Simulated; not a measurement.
**Li2S with Te replacing S — gradients around a point defect**

Defect: Te replacing S, neutral cell, 24 atoms; a supercell of Li2S (antifluorite type, Fm-3m) built from a computed structure from the Materials Project (it need not be an observed phase), with the ions relaxed around the defect (PBE).

Space group Fm-3m (No. 225); a = 11.3407 Å.

| site | Wyckoff | site symmetry | x | y | z |
| --- | --- | --- | --- | --- | --- |
| Li1 | 32f | .3m | 0.3760 | 0.3760 | 0.3760 |
| Li4 | 32f | .3m | 0.8680 | 0.6320 | 0.6320 |
| Te | 4a | m-3m | 0.0000 | 0.0000 | 0.0000 |
| S18 | 24d | m.mm | 0.2500 | 0.2500 | 0.0000 |
| S24 | 4b | m-3m | 0.5000 | 0.5000 | 0.5000 |

One atom of each set is listed; the run and its k-mesh use a cell of 24 atoms with edges of 8.02, 8.02, 8.02 Å.

Method: Kohn–Sham DFT, PBE, plane waves and PAW, scalar-relativistic, 420 eV cutoff, Γ-centred 3×3×3 k-points, Fermi–Dirac smearing 0.01 eV.

Conventions: |V_zz| ≥ |V_yy| ≥ |V_xx|, η = (V_xx − V_yy)/V_zz, C_Q = eQV_zz/h.

Moments used: Q(7Li) = -40.10 mb; Q(33S) = -69.40 mb. A dash for C_Q marks nuclei without such a moment.

Question: List the sites by distance from the defect with their parameters.

Answer: The run is not spin-polarised.

| site | atoms alike | distance (Å) | to the next image (Å) | V_zz (10²¹ V/m²) | η | C_Q (MHz) |
| --- | --- | --- | --- | --- | --- | --- |
| Te | 1 | 0.00 | 8.02 | 0.00 | – | – |
| Li4 | 8 | 2.59 | 6.09 | 0.047 | 0.00 | -0.045 |
| S18 | 6 | 4.01 | 4.01 | -1.82 | 0.39 | 3.06 |
| Li1 | 8 | 4.71 | 4.71 | <0.005 | – | ≈0 |
| S24 | 1 | 5.67 | 5.67 | 0.00 | – | 0 |

In the pure host every site is cubic and has no gradient, so all of these come from the defect and its images; values under about 0.05 can also be noise of the relaxation.

The impurity has 8 Li at 2.59 Å.

The defect repeats with the cell of 24 atoms, so it feels its images. S18, Li1 and S24 lie about as near to a second image as to the first, so V_zz and η there (zeros too) aren't those beside a lone defect. The relaxation keeps the site symmetry m-3m of the start, so the impurity can't leave its site; a start off the site could end lower. Without spin–orbit coupling the gradients at and beside Te can be off by some per cent, at some sites by more.

The relaxation (4 steps) took 41 s of wall time (41 s of CPU time) and 0.65 GiB at its peak, on 1 thread of Arm Neoverse V1 (aarch64; 8 cores open to the job, memory cap 2.5 GiB, no GPU), a shared host with a load of 0.4 a core.
